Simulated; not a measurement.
## SrSn2As2 under changes of volume

One of the cells (27.271 Å³/atom); the others are scaled copies at fixed shape and fractional positions:

```
CELL_PARAMETERS angstrom
2.10200 1.21359 8.90867
-2.10200 1.21359 8.90867
0.00000 -2.42718 8.90867
ATOMIC_POSITIONS crystal
Sn 0.79140 0.79140 0.79140
Sn 0.20860 0.20860 0.20860
Sr 0.00000 0.00000 0.00000
As 0.59264 0.59264 0.59264
As 0.40736 0.40736 0.40736
```

```yaml
Program: an electronic-structure code
Functional: PBE
Potentials_or_basis: built-in PAW
Cutoff: "420 eV (not typed: the program's choice for these potentials)"
k_mesh: 7 × 7 × 7
Occupations: fermi-dirac, width 0.05 eV
Spin: no spin polarisation
```

| volume (Å³/atom) | energy over the lowest point (meV/atom) | pressure (GPa) | largest force (eV/Å) |
| --- | --- | --- | --- |
| 25.635 | ? | ? | ? |
| 26.180 | 34.20 | 5.0 | 0.254 |
| 26.725 | 19.58 | 3.6 | 0.206 |
| 27.271 | 9.28 | 2.4 | 0.161 |
| 27.816 | 2.88 | 1.3 | 0.119 |
| 28.362 | 0.00 | 0.4 | 0.091 |
| 28.907 | 0.31 | -0.5 | 0.164 |

What does the run at 25.635 Å³/atom give?

Energy over the lowest point 53.61 meV/atom; pressure 6.4 GPa; largest force 0.347 eV/Å.

Worked out: A Birch-Murnaghan fit of order 3 (a polynomial in V^(-2/3)) to the other rows has its minimum at 28.58 Å³/atom with B0 = V·E''(V) = 47 GPa and B' = 4.3 at fixed shape and positions, which overstates the stiffness. It gives 53.60 meV/atom at 25.635 Å³/atom, against the run's 53.61, and -dE/dV = 6.5 GPa, against 6.4.

Energies are extrapolated to zero smearing.

Run times: 7 timed runs behind this (PBE single point; inputs of 5 atoms) took 5 to 7.7 s of wall time each (median 6.2 s), on 2 threads of AMD EPYC 7B13 (Zen 3). Launch command: `dft run input.yaml --threads 2 --pin off --max-ram 5120MiB --backend cpu --events-out ev --progress --plain --runs-dir out`. The hosts were shared, so the times are rough. The program was a development build.
